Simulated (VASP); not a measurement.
Wanted: the native input for a VASP 6.6.1 run.

```yaml
Task: single point
Functional: PBEsol
Potentials_or_basis: VASP PAW PBE potentials, release 64 (Hg, S)
Cutoff: 520 eV
k_mesh: 12 × 12 × 12
Occupations: gaussian, width 0.1 eV
Spin: no spin polarisation
Dipole_correction: no
Further_INCAR_settings: ALGO = Normal; EDIFF = 1e-06; NBANDS = 16
```

The structure of HgS lies in POSCAR:

```
HgS
1.0
    0.0000000000      2.9229660358      2.9229660358
    2.9229660358      0.0000000000      2.9229660358
    2.9229660358      2.9229660358      0.0000000000
Hg S
1 1
Direct
    0.0000000000      0.0000000000      0.0000000000
    0.5000000000      0.5000000000      0.5000000000
```

Measurements of this composition are mostly on another form, of space group No. 152.

The cell isn't the ideal one: Se replaced by S, lengths x 0.964, strained and moved within the space group.

The input as run:

INCAR

```
ALGO = Normal
EDIFF = 1E-6
ENCUT = 520
GGA = PS
ISIF = 2
ISMEAR = 0
LASPH = T
LCHARG = F
LREAL = F
LWAVE = F
NBANDS = 16
NELM = 100
PREC = Accurate
SIGMA = 0.1
```

KPOINTS

```
k-points
0
Gamma
  12 12 12
```

Potentials or basis: VASP PAW PBE potentials, release 64 (Hg, S).

Command:

```sh
$ cat potpaw_PBE.64/Hg/POTCAR potpaw_PBE.64/S/POTCAR > POTCAR
$ mpirun -np 1 vasp_std > vasp.out
```

Results of the run:

The pressure is -9.9 GPa. The band gap on the k mesh is none (metal or under the smearing width).

Caveat: the PAW data sets were made with another functional, which shifts forces and pressure a little.

It took 16 s on 1 thread of Intel(R) Xeon(R) 6975P-C (Granite Rapids), with other jobs on the host, peak memory 0.21 GiB.
